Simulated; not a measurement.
Runs of the program on Te2Mo. The structure is hexagonal, space group P6_3/mmc (No. 194). The conventional cell has a = 3.518 Å, b = 3.518 Å, c = 13.974 Å, α = 90.00°, β = 90.00°, γ = 120.00°. Te (site symmetry 3m) has 3 Mo at 2.72 Å as nearest neighbours. Around Mo (site symmetry -6m2) lie 6 Te at 2.72 Å.

| task | level | U | cell | hubbard projectors | double counting | gap on the mesh (eV) | pressure (GPa) | relaxed volume (Å³/atom) | largest force (eV/Å) |
| --- | --- | --- | --- | --- | --- | --- | --- | --- | --- |
| density of states | LDA+U | Mo d U = 3 eV | as given | ortho-atomic (the default) | fll (the default) | 0.85 | -3.4 | - | 0.34 |
| relaxation of cell and atoms | revPBE | - | relaxed | - | - | (a) | 0.0 | 38.98 | - |
| relaxation of cell and atoms | revPBE+D4 | - | relaxed | - | - | 0.70 | 0.0 | 23.76 | - |
| density of states | LDA+U | Mo d U = 4 eV | as given | ortho-atomic (the default) | fll (the default) | 0.87 | -3.5 | - | 0.36 |
| density of states | LDA | - | as given | - | - | 0.82 | -3.0 | - | 0.29 |
| density of states | LDA+U | Mo d U = 2 eV | as given | ortho-atomic (the default) | fll (the default) | 0.83 | -3.3 | - | 0.33 |
| relaxation of cell and atoms | revPBE+D3(BJ) | - | relaxed | - | - | (b) | 0.0 | 23.17 | - |
| density of states | LDA+U | Mo d U = 5 eV | as given | ortho-atomic (the default) | fll (the default) | (c) | -3.6 | - | 0.38 |

Alike in all rows: potentials or basis built-in PAW; no spin polarisation; k mesh 7 × 7 × 2; cutoff (eV) 420; smearing fermi-dirac 0.05 eV.

Q: Fill in the values left out.

A: (a) 1.34; (b) 0.64; (c) 0.86.

Caveats: odd divisions of the mesh miss points on the zone boundary, where band edges often lie, so the gap on the mesh can be too wide; spin-orbit coupling is left out, which moves the levels of the heavy elements; the PAW data sets come from PBE, with cores solved anew for the run's functional, which leaves a small shift of forces and pressure; the density of states is complete only up to the lowest level of the last band computed (some runs); the U is typed as a test and isn't derived for this compound (some runs); the plane-wave basis is chosen anew once the cell has moved, so the energies of steps on either side of that aren't comparable (some runs); the volume moved by over 15 % (some runs).

A k mesh can miss the band edges, and the runs leave out spin-orbit coupling on Mo, Te.

Time and hardware: 8 timed runs behind this (inputs of 6 atoms) took 8.2 s to 2.4 min of wall time each (median 10 s), on 2 threads of Arm Neoverse V2. Of these: revPBE+D4 cell relaxation, 27 s; revPBE+D3(BJ) cell relaxation, 27 s; revPBE cell relaxation, 2.4 min. Launch command: `dft run input.yaml --threads 2 --pin off --max-ram 5632MiB --backend cpu --events-out ev --progress --plain --runs-dir out`. This isn't a like-for-like benchmark. The hosts were shared, so the times are rough. The program was a development build.
